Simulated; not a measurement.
Sb under changes of volume

One of the cells (30.206 Å³/atom); the others are scaled copies at fixed shape and fractional positions:

```xyz
2
Lattice="2.1542 1.2437 3.7580 -2.1542 1.2437 3.7580 0.0000 -2.4875 3.7580" Properties=species:S:1:pos:R:3 pbc="T T T"
Sb    0.0000    0.0000    8.6416
Sb    0.0000    0.0000    2.6324
```

| Quantity | Value |
| --- | --- |
| Program | unnamed code |
| Functional | r2SCAN |
| Potentials or basis | all-electron LAPW, scalar-relativistic |
| Cutoff | 230 eV (chosen from the basis error) |
| Basis error allowed | 0.001 eV/atom |
| k mesh | 8 × 8 × 8 |
| Occupations | fermi-dirac, width 0.05 eV |
| Spin | no spin polarisation |

```csv
volume (Å³/atom),energy over the lowest point (meV/atom),pressure (GPa),largest force (eV/Å)
28.393,46.43,6.1,0.344
28.998,?,?,?
29.602,12.69,3.0,0.101
30.206,4.01,1.7,0.010
30.810,0.00,0.5,0.114
31.414,0.17,-0.6,0.211
32.018,4.07,-1.5,0.303
```

Q: What does the run at 28.998 Å³/atom give?

A: Energy over the lowest point 26.62 meV/atom; pressure 4.4 GPa; largest force 0.218 eV/Å.

Worked out: A Birch-Murnaghan fit of order 3 (a polynomial in V^(-2/3)) to the other rows has its minimum at 31.08 Å³/atom with B0 = V·E''(V) = 54 GPa and B' = 4.8 at fixed shape and positions, which overstates the stiffness. It gives 26.61 meV/atom at 28.998 Å³/atom, against the run's 26.62, and -dE/dV = 4.4 GPa, against 4.4.

Energies are extrapolated to zero smearing.

Run times: 7 timed runs behind this (r2SCAN single point; inputs of 2 atoms) took 11 to 13 s of wall time each (median 12 s), on one thread of Intel Xeon 6975P-C (Granite Rapids). Launch command: `dft run input.yaml --threads 1 --pin off --max-ram 3072MiB --backend cpu --events-out ev --progress --plain --runs-dir out`. The hosts were shared, and the program was a development build.
